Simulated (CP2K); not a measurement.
TiNb:

```
Nb Ti
1.0
     2.84011    0.00000    0.00000
    -0.94378    2.67871    0.00000
     0.00000    0.00000    4.64595
Nb Ti
1 1
Cartesian
  0.0000 0.0000 0.0000
  0.9482 1.3394 2.3230
```

The cell comes from a database or a generator and needn't be the stable form of this composition.

* Program: CP2K 2026.2
* Task: single point
* Functional: PBEsol
* Potentials or basis: POTENTIAL_UZH Nb GTH-PBE-q13, Ti GTH-PBE-q12; TZVP-MOLOPT-PBE-GTH basis
* Density cutoff: 6123 eV
* k mesh: 10 × 10 × 6
* Occupations: fermi-dirac, width 0.05 eV
* Spin: no spin polarisation

On this cell: pressure -5.1 GPa; largest force under 0.003 eV/Å; band gap on the k mesh none (metal or under the smearing width).

The same run follows on a disturbed copy (atoms moved at random, drawn with an rms of 0.05 Å):

```xyz
2
Lattice="2.8401 0.0000 0.0000 -0.9438 2.6787 0.0000 0.0000 0.0000 4.6459" Properties=species:S:1:pos:R:3 pbc="T T T"
Nb    0.0337   -0.0033   -0.0170
Ti    0.9902    1.3523    2.3099
```

**Question.** What does the disturbed cell give?

**Answer.** The energy (extrapolated to zero smearing) moves by +0.3 meV/atom; pressure -5.1 GPa; largest force 0.058 eV/Å; band gap on the k mesh none (metal or under the smearing width).

Forces in eV/Å, atoms in the order of the input:
```
Nb   0.032  0.048  0.010
Ti  -0.031 -0.049  0.001
```

Stress tensor (GPa, compression positive):
```
-5.09 -0.42  0.00
-0.42 -5.39  0.00
 0.00  0.00 -4.84
```

The forces don't sum to zero, so they hold noise of the program's grid.

Caveats: the potentials were made for another functional, which shifts forces and pressure; the basis of atomic orbitals isn't converged, which shifts pressures, moduli and gaps.

Of two timed runs behind this (PBEsol single point; inputs of 2 atoms), the shorter needed 2 min of wall time and the longer 2.1 min, on one thread of Arm Neoverse V2. Launch command: `OMP_NUM_THREADS=1 cp2k.psmp -i tinb_scf.inp -o tinb_scf.out`. The hosts were shared with other jobs.
